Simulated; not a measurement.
# HgSe (F-43m): notebook

One crystal, HgSe, is run at these levels: LDA, BLYP, PBE; tasks: relaxation of cell and atoms, single point.

Program: an electronic-structure code. These are calculated values, not measurements. Logs are shortened: lines on timing, memory, paths and dates and some standing lists are left out, and cuts for length are marked.

### Step 1. The crystal as given

It takes space group F-43m (No. 216, cubic). Conventional cell: a = 6.078 Å, b = 6.078 Å, c = 6.078 Å, α = 90.00°, β = 90.00°, γ = 90.00°. Hg (site symmetry -43m) is surrounded by 4 Se at 2.63 Å. Se (site symmetry -43m) is surrounded by 4 Hg at 2.63 Å.

### Step 2. Relaxation of cell and atoms, LDA (atoms moved at random, drawn with an rms of 0.1 Å)

input.yaml reads:

```yaml
crystal:
  lattice:
    - [0.0, 3.039, 3.039]
    - [3.039, 0.0, 3.039]
    - [3.039, 3.039, 0.0]
  atoms:
    - { symbol: Hg, position: [-0.015205, -0.020642, 0.045509] }
    - { symbol: Se, position: [0.731836, 0.752542, 0.758559] }
kpoints:
  mp_grid: { grid: [8, 8, 8] }
scf:
  occupations: { method: gaussian, width: 0.05 }
hamiltonian:
  xc: lda
  pseudopotentials: { kind: all_electron, lapw: { basis_error: 0.001 } }
output:
  forces: true
  stress: true
relax:
  f_tol: 0.01
  max_steps: 60
  cell: {}
```

Potentials or basis: all-electron LAPW, scalar-relativistic.

On the command line:

```bash
$ dft run input.yaml --threads 1 --pin off --max-ram 2560MiB --backend cpu --events-out ev --progress --plain --runs-dir out
```

Output:

```text
Warning: RAYON_NUM_THREADS=1 ignored (pool sized by the plan → 1); use --threads N
The last accepted step is kept in <dir> (removed where the run ends without a failure and the disk answers)
LAPW: plane waves up to 9.449 Å⁻¹, error target 1.0e-3 eV per atom; small_component_spin mean_spin; Se in spheres of 1.168 Å, 24 of its electrons in bands, Dirac shells []; Hg in spheres of 1.259 Å, 44 of its electrons in bands, Dirac shells [] (how accurate: hamiltonian.pseudopotentials.lapw.basis_error, Limitations)
Engine: dft, aarch64-unknown-linux-gnu
Pseudopotentials: kind: all_electron
Pseudopotential: Hg, LAPW, valence charge 44, lapw/all_electron/scalar/gaussian/Hg, Koelling and Harmon's equation, gaussian nucleus
Pseudopotential: Se, LAPW, valence charge 24, lapw/all_electron/scalar/gaussian/Se, Koelling and Harmon's equation, gaussian nucleus
Functional definition: SPW92
  exchange = slater_x
  correlation = pw_c
Crystal: 2 atoms, lattice volume = 56.133 Å³
Basis set: ecut = 340.1637159354629 eV, 821 PW (Γ), exchange–correlation at level 2
Bands: 41, of which v1, the nominal top of the filled ones, is band 34 counted from 1 (33 counted from 0)
Symmetry: 1 space group operations
Space group: P1 (ITA 1), of the structure as read, at distance tolerance 3.8e-5 Å
k-points: 260 of 512 (time reversal used)
Non-local potential: Hg, projectors of the file, none
Non-local potential: Se, projectors of the file, none
Initial density: superposition of atomic densities (chi_scale 0.1, normalization cell, long waves kept (reshape's long-wave potential 0.00 eV rms))
Initial wavefunctions: plane waves of lowest kinetic energy (no species holds an atomic orbital)
Functional: x = slater, c = lda
iter 1 solved again at ethr=1.12e-3 eV; its pass at ethr=1.00e-1 eV (dr2=7.64e-1 eV) is discarded
SCF iter   1: F=—  HF=-599579.620862 eV  |F-HF|=—  |Δ(HF+E_count)|=         —  Δρ=2.66e-2  dr2=7.65e-1  ethr=1.12e-3  ⟨swp⟩=2.0  Hψ=65511  notcnv=0
preconditioner: auto → none  [insulator: Δε(μ)=0.073 eV  Ē_g=13.243 eV  σ=0.050 eV  W_gap=0.69  n_scr=14 (ndim 8)  ℏωp=21.0 eV  f_vac=0.335  D(μ)=0.05/eV (n_scr^D=0)  ε∞_Penn≈3.5]
iter 2 solved again at ethr=5.97e-5 eV; its pass at ethr=1.12e-3 eV (dr2=4.06e-2 eV) is discarded
SCF iter   2: F=—  HF=-599579.357146 eV  |F-HF|=—  |Δ(HF+E_count)|=   2.64e-1  Δρ=7.99e-3  dr2=4.07e-2  ethr=5.97e-5  ⟨swp⟩=2.0  Hψ=55101  notcnv=0
SCF iter   3: F=—  HF=-599579.305598 eV  |F-HF|=—  |Δ(HF+E_count)|=   5.15e-2  Δρ=4.36e-3  dr2=9.02e-3  ethr=5.97e-5  ⟨swp⟩=2.3  Hψ=32502  notcnv=0
SCF iter   4: F=—  HF=-599579.302729 eV  |F-HF|=—  |Δ(HF+E_count)|=         —  Δρ=1.06e-3  dr2=4.49e-4  ethr=1.33e-5  ⟨swp⟩=2.0  Hψ=30475  notcnv=0
the basis was enlarged: its passes take 41.3 KiB over the memory plan, 1 of 1 planned eigensolver slots
SCF iter   5: F=—  HF=-599579.302532 eV  |F-HF|=—  |Δ(HF+E_count)|=   1.97e-4  Δρ=1.41e-4  dr2=5.57e-6  ethr=6.60e-7  ⟨swp⟩=2.0  Hψ=30473  notcnv=0
SCF iter   6: F=—  HF=-599579.302531 eV  |F-HF|=—  |Δ(HF+E_count)|=   1.53e-6  Δρ=3.09e-5  dr2=2.87e-7  ethr=8.19e-9  ⟨swp⟩=2.0  Hψ=30484  notcnv=0
SCF iter   7: F=-599579.302531 eV  HF=-599579.302531 eV  |F-HF|=1.63e-9  |Δ(HF+E_count)|=   2.78e-7  Δρ=5.60e-6  dr2=6.84e-9  ethr=4.22e-10  ⟨swp⟩=2.5  Hψ=30734  notcnv=0
SCF 1 converged in 7 iterations: F = -599579.302531 eV  dr2 = 6.84e-9
relax step   1: F+E_penalty+E_count = -599579.30253059 eV  Δ(F+E_penalty+E_count) = +0.000e0 eV  max|allowed force component| = 4.804e-1 eV/Å  Δτ_max = 0.0000 Å  P = +0.075 GPa  Ω = 56.133 Å³  (7 SCF iters, accepted)
Crystal: 2 atoms, lattice volume = 55.231 Å³
Basis set: ecut = 343.85986391713305 eV, 821 PW (Γ), exchange–correlation at level 2
Initial density: handed on by an earlier stage of this run
Initial wavefunctions: those handed on with the density
iter 1 solved again at ethr=5.06e-6 eV; its pass at ethr=1.00e-1 eV (dr2=3.44e-3 eV) is discarded
SCF iter   1: F=—  HF=-599579.341409 eV  |F-HF|=—  |Δ(HF+E_count)|=         —  Δρ=2.08e-3  dr2=3.23e-3  ethr=5.06e-6  ⟨swp⟩=3.8  Hψ=60930  notcnv=0
preconditioner: auto → none  [metal: Δε(μ)=0.012 eV  Ē_g=13.724 eV  σ=0.050 eV  W_gap=0.13  n_scr=14 (ndim 8)  ℏωp=21.2 eV  f_vac=0.329  D(μ)=0.10/eV (n_scr^D=0)]
iter 2 solved again at ethr=2.73e-7 eV; its pass at ethr=4.76e-6 eV (dr2=1.86e-4 eV) is discarded
SCF iter   2: F=—  HF=-599579.340249 eV  |F-HF|=—  |Δ(HF+E_count)|=   1.16e-3  Δρ=6.14e-4  dr2=1.86e-4  ethr=2.73e-7  ⟨swp⟩=2.0  Hψ=52142  notcnv=0
SCF iter   3: F=—  HF=-599579.340186 eV  |F-HF|=—  |Δ(HF+E_count)|=   6.27e-5  Δρ=2.76e-4  dr2=3.49e-5  ethr=2.73e-7  ⟨swp⟩=2.0  Hψ=30300  notcnv=0
SCF iter   4: F=—  HF=-599579.340181 eV  |F-HF|=—  |Δ(HF+E_count)|=   4.71e-6  Δρ=6.68e-5  dr2=3.74e-6  ethr=5.13e-8  ⟨swp⟩=2.0  Hψ=30301  notcnv=0
SCF iter   5: F=—  HF=-599579.340178 eV  |F-HF|=—  |Δ(HF+E_count)|=   3.10e-6  Δρ=1.75e-5  dr2=1.18e-7  ethr=5.50e-9  ⟨swp⟩=2.5  Hψ=30513  notcnv=0
SCF iter   6: F=-599579.340178 eV  HF=-599579.340178 eV  |F-HF|=2.21e-9  |Δ(HF+E_count)|=   6.05e-9  Δρ=3.65e-6  dr2=6.33e-9  ethr=1.73e-10  ⟨swp⟩=2.1  Hψ=30323  notcnv=0
SCF 2 converged in 6 iterations: F = -599579.340178 eV  dr2 = 6.33e-9
relax step   2: F+E_penalty+E_count = -599579.34017816 eV  Δ(F+E_penalty+E_count) = -3.765e-2 eV  max|allowed force component| = 1.135e-1 eV/Å  Δτ_max = 0.0407 Å  P = +0.542 GPa  Ω = 55.231 Å³  (6 SCF iters, accepted)
Crystal: 2 atoms, lattice volume = 55.788 Å³
Basis set: ecut = 341.5666798460062 eV, 821 PW (Γ), exchange–correlation at level 2
iter 1 solved again at ethr=1.04e-6 eV; its pass at ethr=1.00e-1 eV (dr2=7.07e-4 eV) is discarded
SCF iter   1: F=—  HF=-599579.344827 eV  |F-HF|=—  |Δ(HF+E_count)|=         —  Δρ=1.05e-3  dr2=6.44e-4  ethr=1.04e-6  ⟨swp⟩=4.0  Hψ=64696  notcnv=0
preconditioner: auto → none  [insulator: Δε(μ)=0.512 eV  Ē_g=13.660 eV  σ=0.050 eV  W_gap=0.63  n_scr=14 (ndim 8)  ℏωp=21.1 eV  f_vac=0.329  D(μ)=0.12/eV (n_scr^D=0)  ε∞_Penn≈3.4]
SCF iter   2: F=—  HF=-599579.344628 eV  |F-HF|=—  |Δ(HF+E_count)|=   1.99e-4  Δρ=4.25e-4  dr2=7.83e-5  ethr=9.47e-7  ⟨swp⟩=2.0  Hψ=30429  notcnv=0
iter 3 solved again at ethr=6.44e-9 eV; its pass at ethr=1.15e-7 eV (dr2=4.38e-6 eV) is discarded
SCF iter   3: F=—  HF=-599579.344614 eV  |F-HF|=—  |Δ(HF+E_count)|=   1.45e-5  Δρ=8.77e-5  dr2=4.38e-6  ethr=6.44e-9  ⟨swp⟩=2.0  Hψ=52474  notcnv=0
SCF iter   4: F=—  HF=-599579.344613 eV  |F-HF|=—  |Δ(HF+E_count)|=   8.54e-7  Δρ=2.26e-5  dr2=2.84e-7  ethr=6.44e-9  ⟨swp⟩=2.2  Hψ=30479  notcnv=0
SCF iter   5: F=-599579.344612 eV  HF=-599579.344613 eV  |F-HF|=7.59e-8  |Δ(HF+E_count)|=   1.09e-7  Δρ=8.01e-6  dr2=4.22e-8  ethr=4.18e-10  ⟨swp⟩=2.3  Hψ=30599  notcnv=0
SCF 3 converged in 5 iterations: F = -599579.344612 eV  dr2 = 4.22e-8
relax step   3: F+E_penalty+E_count = -599579.34461248 eV  Δ(F+E_penalty+E_count) = -4.434e-3 eV  max|allowed force component| = 3.301e-3 eV/Å  Δτ_max = 0.0310 Å  P = -0.044 GPa  Ω = 55.788 Å³  (5 SCF iters, accepted)
Crystal: 2 atoms, lattice volume = 55.745 Å³
Basis set: ecut = 341.74378248879054 eV, 821 PW (Γ), exchange–correlation at level 2
iter 1 solved again at ethr=4.21e-8 eV; its pass at ethr=1.00e-1 eV (dr2=2.86e-5 eV) is discarded
SCF iter   1: F=—  HF=-599579.344637 eV  |F-HF|=—  |Δ(HF+E_count)|=         —  Δρ=5.41e-5  dr2=2.01e-6  ethr=4.21e-8  ⟨swp⟩=4.3  Hψ=59603  notcnv=0
preconditioner: auto → none  [insulator: Δε(μ)=0.520 eV  Ē_g=13.665 eV  σ=0.050 eV  W_gap=0.66  n_scr=14 (ndim 8)  ℏωp=21.1 eV  f_vac=0.328  D(μ)=0.12/eV (n_scr^D=0)  ε∞_Penn≈3.4]
iter 2 solved again at ethr=2.87e-10 eV; its pass at ethr=2.96e-9 eV (dr2=1.95e-7 eV) is discarded
SCF iter   2: F=—  HF=-599579.344636 eV  |F-HF|=—  |Δ(HF+E_count)|=   6.45e-7  Δρ=2.20e-5  dr2=1.95e-7  ethr=2.87e-10  ⟨swp⟩=2.0  Hψ=52458  notcnv=0
SCF iter   3: F=-599579.344636 eV  HF=-599579.344636 eV  |F-HF|=2.76e-8  |Δ(HF+E_count)|=   4.00e-8  Δρ=6.59e-6  dr2=2.41e-8  ethr=2.86e-10  ⟨swp⟩=2.4  Hψ=30552  notcnv=0
SCF 4 converged in 3 iterations: F = -599579.344636 eV  dr2 = 2.41e-8
relax step   4: F+E_penalty+E_count = -599579.34463582 eV  Δ(F+E_penalty+E_count) = -2.334e-5 eV  max|allowed force component| = 7.991e-5 eV/Å  Δτ_max = 0.0015 Å  P = +0.001 GPa  Ω = 55.745 Å³  (3 SCF iters, accepted)
iter 1 solved again at ethr=3.54e-11 eV; its pass at ethr=1.00e-1 eV (dr2=2.41e-8 eV) is discarded
SCF iter   1: F=—  HF=-599579.344638 eV  |F-HF|=—  |Δ(HF+E_count)|=         —  Δρ=6.59e-6  dr2=2.41e-8  ethr=3.54e-11  ⟨swp⟩=3.9  Hψ=54639  notcnv=0
preconditioner: auto → none  [insulator: Δε(μ)=0.521 eV  Ē_g=13.664 eV  σ=0.050 eV  W_gap=0.66  n_scr=14 (ndim 8)  ℏωp=21.1 eV  f_vac=0.328  D(μ)=0.12/eV (n_scr^D=0)  ε∞_Penn≈3.4]
SCF iter   2: F=-599579.344638 eV  HF=-599579.344638 eV  |F-HF|=5.24e-9  |Δ(HF+E_count)|=   5.70e-9  Δρ=3.19e-6  dr2=4.17e-9  ethr=3.54e-11  ⟨swp⟩=2.5  Hψ=30703  notcnv=0
SCF 5 converged in 2 iterations: F = -599579.344638 eV  dr2 = 4.17e-9
relax step   5: F+E_penalty+E_count = -599579.34463773 eV  Δ(F+E_penalty+E_count) = -1.915e-6 eV  max|allowed force component| = 9.325e-5 eV/Å  Δτ_max = 0.0000 Å  P = +0.001 GPa  Ω = 55.745 Å³  stress off target by 3.17e-3 GPa  SCF on the basis re-selected at this cell (its energy is not comparable with the rows above)  (2 SCF iters)
basis re-selected at this cell: Δ(F+E_penalty+E_count) = -1.915e-6 eV, ΔP = -0.000 GPa vs the last step (what re-selecting the basis moved, after the strain that the cell walked since its last selection, with what the two solves' SCF thresholds leave and, on support functions, any second-order correction that the steps lacked; it is no measure of the basis error at this ecutwfc). This SCF's stress stands 3.17e-3 GPa from its target on what of the cell is left free (relax.cell.stress_tol is 5.00e-2 GPa) and its largest allowed force component is 9.33e-5 eV/Å (relax.f_tol is 1.00e-2 eV/Å): within both
SCF converged after 2 iterations
Free energy (F): -599579.344638 eV
Harris-Foulkes:  -599579.344638 eV  (|F-HF|=5.24e-9)
Internal energy: -599579.344487 eV  (E = F + TS)
E sigma→0 (E₀):  -599579.344562 eV
Entropy (-TS):   -0.000151 eV (-0.075 meV/atom)
Fermi energy:    10.285893 eV
--- Per-component energies (eV) ---
  E_band       = -6533.077757
  E_kinetic    = 677806.766031
  E_xc         = -12150.940337
  E_electrostatic = -1265235.170181  (all electrons and nuclei)
  E_smearing   = -0.000151  (= −TS)
  E_closure    = 0.000000  (closes the sum)
  E_atoms      = -599573.837140  (free atoms, spherical and without spin; not in F)
  Σ components = -599579.344638   (vs F -599579.344638, Δ=0.00e0)
  Basis errors (estimates in eV, not in F): energy 4.6e-4 per atom: plane waves 4.2e-4 (2.5e-4 summed), levels above the bands 0.0e0, relativity 1.1e-8, radial functions 3.5e-5, core shells 5.7e-7; eigenvalues (radial functions only) 3.2e-7; not estimated: angular momenta, meshes, grids; target (lapw.basis_error) 1.0e-3; muffin-tin radii Se 1.166 Å, Hg 1.257 Å
--- Forces (eV/Å), atoms counted from 1 ---
  atom   1  Hg    -0.00004734     0.00009093     0.00001850
  atom   2  Se     0.00005042    -0.00009557    -0.00001963
  max |Σ_I F_I| component: 4.64e-6 eV/Å
--- Stress (GPa, compression-positive) ---
       -0.000064      -0.000291      -0.002070
       -0.000291       0.002184       0.001037
       -0.002070       0.001037       0.000288
  P = ⅓ Tr σ = 0.0008 GPa (0.008 kbar)
--- Relaxed structure (4 steps of the walk, 4 accepted, 1 SCFs on fresh bases) ---
  F+E_penalty+E_count = -599579.34463773 eV   max|allowed force component| = 9.325e-5 eV/Å   (the final SCF, on the basis selected at the relaxed cell)
  cell:  # Å, volume = 55.7446 Å³
    - [0.00019047298746237268, 3.0315867375440018, 3.031993496879968]
    - [3.032317436781096, -5.851066215299257e-5, 3.032242480529584]
    - [3.032176951743517, 3.0316952361560383, 8.197437542575655e-5]
  atoms:
    - { symbol: Hg, position: [-0.01671066529280976, -0.009028809974063244, 0.027028758306094372] }
    - { symbol: Se, position: [0.7333416652928096, 0.7409288099740636, 0.7770392416939055] }
```

Run time: 12 min. Hardware: 1 thread of Arm Neoverse V2, shared host; peak memory 1.2 GiB.

Results:

```yaml
Free_energy: -599579.3446 eV
Relaxed_volume: 27.87 Å³/atom
Relaxed_cell: a = 4.288 Å, b = 4.288 Å, c = 4.288 Å, α = 60.00°, β = 60.00°, γ = 60.00°
Space_group_after_relaxing_to_0.05_Å: F-43m (No. 216)
Energy_gained_by_relaxing: 21.1 meV/atom
Ionic_steps: 5
Pressure_after_relaxing: 0.0 GPa
```

Step by step:
| step | energy change (eV) | largest force (eV/Å) | volume (Å³) |
| --- | --- | --- | --- |
| 1 | 0.0000 | 0.6485 | 56.13 |
| 2 | -0.0376 | 0.1452 | 55.23 |
| 3 | -0.0421 | 0.0044 | 55.79 |
| 4 | -0.0421 | 0.0001 | 55.74 |
| 5 | -0.0421 | 0.0001 | 55.74 |

Final structure:
```cif
data_structure
_symmetry_space_group_name_H-M 'P 1'
_symmetry_Int_Tables_number 1
_cell_length_a 4.2876
_cell_length_b 4.2883
_cell_length_c 4.2878
_cell_angle_alpha 59.997
_cell_angle_beta 60.002
_cell_angle_gamma 59.997
_cell_volume 55.74
loop_
_atom_site_label
_atom_site_type_symbol
_atom_site_fract_x
_atom_site_fract_y
_atom_site_fract_z
_atom_site_occupancy
Hg1 Hg 0.98329 0.99097 0.02703 1
Se1 Se 0.73334 0.74093 0.77704 1
```

### Step 3. Relaxation of cell and atoms, BLYP (cell stretched)

input.yaml reads:

```yaml
crystal:
  lattice:
    - [0.0, 3.1839285521, 3.1839285521]
    - [3.1839285521, 0.0, 3.1839285521]
    - [3.1839285521, 3.1839285521, 0.0]
  atoms:
    - { symbol: Hg, position: [0.0, 0.0, 0.0] }
    - { symbol: Se, position: [0.75, 0.75, 0.75] }
kpoints:
  mp_grid: { grid: [8, 8, 8] }
scf:
  occupations: { method: fermi_dirac, width: 0.05 }
hamiltonian:
  xc: blyp
  pseudopotentials:
    kind: all_electron
    lapw: { basis_error: 0.001, muffin_tin_radii: { Hg: 1.337, Se: 1.337 } }
    dirac_shells: { Hg: ["4p", "4d"], Se: ["3p"] }
output:
  forces: true
  stress: true
relax:
  f_tol: 0.01
  max_steps: 60
  cell: {}
```

Potentials or basis: all-electron LAPW, inner shells corrected to Dirac's equation.

On the command line:

```bash
$ dft run input.yaml --threads 1 --pin off --max-ram 2560MiB --backend cpu --events-out ev --progress --plain --runs-dir out
```

Run time: 71 s. Hardware: 1 thread of Arm Neoverse V2, shared host; peak memory 0.35 GiB.

It converged, with:

* Free energy: -601064.8274 eV
* Relaxed volume: 33.06 Å³/atom
* Relaxed cell: a = 4.539 Å, b = 4.539 Å, c = 4.539 Å, α = 60.00°, β = 60.00°, γ = 60.00°
* Space group after relaxing (to 0.05 Å): F-43m (No. 216)
* Energy gained by relaxing: 2.0 meV/atom
* Ionic steps: 4
* Pressure after relaxing: 0.0 GPa

The path:
```
step  energy change (eV)  largest force (eV/Å)  volume (Å³)
   1              0.0000                0.0000        64.55
   2             -0.0038                0.0000        66.51
   3             -0.0041                0.0000        66.13
   4             -0.0041                0.0000        66.13
```

Final structure:
```
Hg Se
1.0
     0.00000    3.20962    3.20962
     3.20962    0.00000    3.20962
     3.20962    3.20962    0.00000
Hg Se
1 1
Direct
  0.00000 0.00000 0.00000
  0.75000 0.75000 0.75000
```

Spin-orbit coupling is left out, which matters for the levels of Hg. Zero-point motion and thermal expansion aren't in these numbers.

### Step 4. Relaxation of cell and atoms, LDA, non-collinear spin, ferromagnetic start

input.yaml reads:

```yaml
crystal:
  lattice:
    - [0.0, 3.039, 3.039]
    - [3.039, 0.0, 3.039]
    - [3.039, 3.039, 0.0]
  atoms:
    - { symbol: Hg, position: [0.0, 0.0, 0.0], spin: 0.5, spin_axis: [0.0, 0.0, 1.0] }
    - { symbol: Se, position: [0.75, 0.75, 0.75] }
kpoints:
  mp_grid: { grid: [6, 6, 6] }
scf:
  occupations: { method: gaussian, width: 0.01 }
hamiltonian:
  xc: lda
  pseudopotentials:
    kind: all_electron
    lapw: { basis_error: 0.001 }
    dirac_shells: { Hg: ["4p", "4d"], Se: ["3p"] }
magnetization:
  noncollinear: true
output:
  forces: true
  stress: true
relax:
  f_tol: 0.005
  max_steps: 60
  cell: {}
```

On the command line:

```bash
$ dft run input.yaml --threads 1 --pin off --max-ram 2560MiB --backend cpu --events-out ev --progress --plain --runs-dir out
```

Run time: 2.9 min. Hardware: 1 thread of Arm Neoverse V2, shared host; peak memory 0.55 GiB.

Results (log left out):

```
Free energy                            : -600647.5084 eV
Relaxed volume                         : 27.91 Å³/atom
Relaxed cell                           : a = 4.290 Å, b = 4.290 Å, c = 4.290 Å, α = 60.00°, β = 60.00°, γ = 60.00°
Space group after relaxing (to 0.05 Å) : F-43m (No. 216)
Energy gained by relaxing              : 0.2 meV/atom
Ionic steps                            : 4
Pressure after relaxing                : 0.0 GPa
Net moment                             : 0.00 μB per cell
Absolute moment                        : 0.00 μB per cell
```

The path:
```csv
step,energy change (eV),largest force (eV/Å),volume (Å³)
1,0.0000,0.0000,56.13
2,-0.0003,0.0000,55.70
3,-0.0003,0.0000,55.82
4,-0.0003,0.0000,55.82
```

Final structure:
```
Hg Se
1.0
     0.00000    3.03336    3.03336
     3.03336    0.00000    3.03336
     3.03336    3.03336    0.00000
Hg Se
1 1
Cartesian
  0.0000 0.0000 0.0000
  4.5500 4.5500 4.5500
```

Moments on the atoms (μB; x, y, z):
```
Hg  0.00 0.00 0.00
Se  0.00 0.00 0.00
```

Caveat: the starting moments weren't kept. LDA usually gives volumes a few per cent too small.

[end of part 1 of 2]
